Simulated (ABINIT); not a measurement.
Crystal: HfZrC2.

```
CELL_PARAMETERS angstrom
3.30630 0.00000 0.00000
0.00000 3.30630 0.00000
0.00000 0.00000 4.66789
ATOMIC_POSITIONS crystal
Hf 0.00000 0.00000 0.00000
Zr 0.50000 0.50000 0.50000
C 0.50000 0.50000 0.00000
C 0.00000 0.00000 0.50000
```

The cell comes from a database or a generator and needn't be the stable form of this composition.

```yaml
Program: ABINIT 10.8.3 (patched build)
Task: single point
Functional: PBE
Potentials_or_basis: JTH PAW PBE v2.0
Cutoff: 517 eV
k_mesh: 8 × 8 × 6
Occupations: fermi-dirac, width 0.05 eV
Spin: no spin polarisation
```

On this cell: pressure 0.8 GPa; largest force under 0.003 eV/Å; band gap on the k mesh none (metal or under the smearing width).

The same run follows on a disturbed copy (atoms moved at random, drawn with an rms of 0.05 Å):

```xyz
4
Lattice="3.3063 0.0000 0.0000 0.0000 3.3063 0.0000 0.0000 0.0000 4.6679" Properties=species:S:1:pos:R:3 pbc="T T T"
Hf    0.0352   -0.0067    0.0101
Zr    1.6759    1.6826    2.2824
C     1.6460    1.6993    0.0084
C     0.0122   -0.0047    2.3239
```

What does the disturbed cell give?

The energy (extrapolated to zero smearing) moves by +11.6 meV/atom; pressure 1.4 GPa; largest force 0.921 eV/Å; band gap on the k mesh none (metal or under the smearing width).

Forces on the atoms (eV/Å):
```
Hf  -0.292  0.358 -0.575
Zr  -0.096 -0.249  0.881
C    0.294 -0.327 -0.280
C    0.093  0.218 -0.027
```

Stress tensor (GPa, compression positive):
```
 1.30 -0.31  0.09
-0.31  1.17 -0.14
 0.09 -0.14  1.64
```

Of two timed runs behind this (PBE single point; inputs of 4 atoms), the shorter took 61 s of wall time and the longer 3.2 min, on one thread of Arm Neoverse V1. Launch command: `abinit run.abi > log 2>&1`. The hosts were shared with other jobs, which can slow a run.
